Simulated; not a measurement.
# How the neighbours of one defect relax from host to host: O vacancy

Each run holds one such defect in a supercell of its host and relaxes the ions at the host's lattice; DFT with the program (plane waves and PAW, scalar-relativistic, PBE). A charged cell has a uniform background.

| host | source of the cell | atoms in the cell | neighbours in the host (Å) | after relaxing (Å) | change (%) | gap on the mesh (eV) | absolute moment (μB) |
| --- | --- | --- | --- | --- | --- | --- | --- |
| SiO2 (I-43m, cell charge +2) | MP | 35 | 2 Si at 1.61 | 2.21 | +37.8 | 3.8 | run without spin |
| SiO2 (P4_12_12, cristobalite, cell charge +1) | MP | 23 | 2 Si at 1.61 | 1.51–1.63 | -2.6 | 1.2 | 1.0 |
| SiO2 (Ima2, cell charge +1) | COD | 23 | 2 Si at 1.61 | 1.59–1.64 | +0.1 | 1.1 | 1.0 |
| SnO2 (Pnnm, cell charge +1) | MP | 35 | 3 Sn at 2.09 | 2.20–2.29 | +6.5 | none | 0.1 |
| HfO2 (Fm-3m, fluorite) | MP | 23 | 4 Hf at 2.18 | 2.15 | -1.3 | 1.2 | 0.0 |
| CaO (Fm-3m, rock salt, cell charge +2) | COD | 53 | 6 Ca at 2.41 | ? | ? | ? | run without spin |

Problem. Estimate the withheld values for CaO (Fm-3m, rock salt, cell charge +2).

Solution. after relaxing (Å): 2.59; change (%): +7.8; gap on the mesh (eV): 2.1. The neighbours move outwards in 3 and inwards in 2 of the 6 cells, and by less than 0.7 % in the rest. The change is +37.8 % in SiO2 (I-43m, cell charge +2) at one end and -2.6 % in SiO2 (P4_12_12, cristobalite, cell charge +1) at the other. The cells differ in charge, which moves the neighbours as the host does.

A straight line through the other 5 rows, relaxed distance = 0.649 + 0.718 × host's bond length (rms miss 0.23 Å), gives 2.38 Å for host's bond length = 2.41, outside the range of the rows; the run gives 2.59 Å, no farther from the line than the rows themselves. The cell charge of the withheld row differs from that of most others, which moves the distance too.

The perfect cells hold 24 to 54 atoms, so the defects feel their images. No gap above 0.1 eV remains in the cell of SnO2 (Pnnm, cell charge +1), so the state there may be spread over the cell or only partly filled; the count of electrons, a small gap of the host in PBE or the small cell can cause that. The calculated pressure of the neutral cells reaches 8 GPa. The atoms started on their sites, so minima off the site may be missed. Runs in which the defect rebuilt its surroundings (a neighbour moved by more than 0.75 Å, or the shell split) are left out, so the table shows the tamer cases. This high-symmetry form of HfO2 is unstable when cold, to shifts of the oxygen columns, towards the tetragonal form, which the symmetry of the start holds back wholly or in part.

Timing: 6 timed runs behind this (inputs of 23 to 53 atoms) took 89 s to 13 min of wall time each (median 4.5 min), on 1 to 4 threads of various Arm Neoverse and Intel Xeon processors. Launch command of the longest: `dft run input.yaml --threads 1 --pin off --max-ram 3072MiB --backend cpu --events-out ev --progress --plain --runs-dir out`. The machines were shared, and the program was a development build.
